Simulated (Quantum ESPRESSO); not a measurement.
# ScF3 in Quantum ESPRESSO: the effect of Hubbard term

The system is ScF3.

```xyz
4
Lattice="4.0125 0.0000 0.0000 0.0000 4.0125 0.0000 0.0000 0.0000 4.0125" Properties=species:S:1:pos:R:3 pbc="T T T"
Sc    0.0000    0.0000    0.0000
F     0.0000    0.0000    2.0062
F     0.0000    2.0062    0.0000
F     2.0062    0.0000    0.0000
```

Alike in all runs:

```yaml
Program: Quantum ESPRESSO 7.5
Task: Hubbard U by linear response
Functional: LDA
Potentials_or_basis: GBRV 1.5 LDA
Cutoff: 612 eV
Density_cutoff: 4898 eV
k_mesh: 4 × 4 × 4
Occupations: fermi-dirac, width 0.05 eV
Spin: no spin polarisation
Start_of_the_occupations: default
Hubbard_projectors: ortho-atomic
Form_of_the_LDA_correlation: PZ81
Mixing_beta: 0.3
Most_SCF_iterations: 120
SCF_threshold: 8e-10 Ry
q_mesh: 2 × 2 × 2
```

Task: One run gave: gap on the mesh 7.33 eV; pressure 2.2 GPa. Which Hubbard term did it use?
A. Sc d U = 2.0 eV
B. Sc d U = 0.0001 eV
C. Sc d U = 8.0 eV
D. Sc d U = 4.0 eV
E. Sc d U = 6.0 eV

Result: E.

```csv
Hubbard term,gap on the mesh (eV),pressure (GPa)
Sc d U = 0.0001 eV,6.21,-3.0
Sc d U = 2.0 eV,6.66,-1.4
Sc d U = 4.0 eV,7.15,0.3
Sc d U = 6.0 eV,7.33,2.2
Sc d U = 8.0 eV,7.24,4.0
```

A k mesh can miss the band edges.

Not every run made on this cell is shown here.

Run times: 5 timed runs behind this (inputs of 4 atoms) needed 2 to 2.2 min of wall time each (median 2 min), on 4 MPI ranks of Intel Xeon at 2.5 GHz (Skylake/Cascade Lake). The hosts were shared, so the times are rough.
